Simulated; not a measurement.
CsI:

```
CELL_PARAMETERS angstrom
4.56670 0.00000 0.00000
0.00000 4.56670 0.00000
0.00000 0.00000 4.56670
ATOMIC_POSITIONS crystal
Cs 0.00000 0.00000 0.00000
I 0.50000 0.50000 0.50000
```

| Quantity | Value |
| --- | --- |
| Program | unnamed code |
| Task | single point |
| Functional | PBE |
| Potentials or basis | all-electron LAPW, scalar-relativistic |
| Cutoff | 90 eV (chosen from the basis error) |
| Basis error allowed | 0.001 eV/atom |
| k mesh | 6 × 6 × 6 |
| Occupations | fermi-dirac, width 0.05 eV |
| Spin | no spin polarisation |

On this cell: pressure 0.8 GPa; largest force zero by symmetry; band gap on the k mesh 3.89 eV, indirect (least direct gap 3.97 eV).

The same run follows on a disturbed copy (atoms moved at random, drawn with an rms of 0.05 Å):

```
Cs I
1.0
     4.56670    0.00000    0.00000
     0.00000    4.56670    0.00000
     0.00000    0.00000    4.56670
Cs I
1 1
Direct
  0.00359 0.99980 0.00891
  0.50622 0.50069 0.49032
```

Problem. What does the disturbed cell give?

Solution. The energy moves by +1.4 meV/atom; pressure 0.8 GPa; largest force 0.067 eV/Å; band gap on the k mesh 3.89 eV, indirect (least direct gap 3.98 eV).

Forces on the atoms (eV/Å):
```
Cs   0.010  0.003 -0.066
I   -0.010 -0.003  0.066
```

Caveats: spin-orbit coupling is left out, which moves the levels of the heavy elements.

A k mesh can miss the band edges.

Time and hardware: of two timed runs behind this (PBE single point; inputs of 2 atoms), the shorter took 3 s of wall time and the longer 17 s, on one thread of Intel Xeon 6975P-C (Granite Rapids). Launch command: `dft run input.yaml --threads 1 --pin off --max-ram 2560MiB --backend cpu --events-out ev --progress --plain --runs-dir out`. The hosts were shared, and the program was a development build.
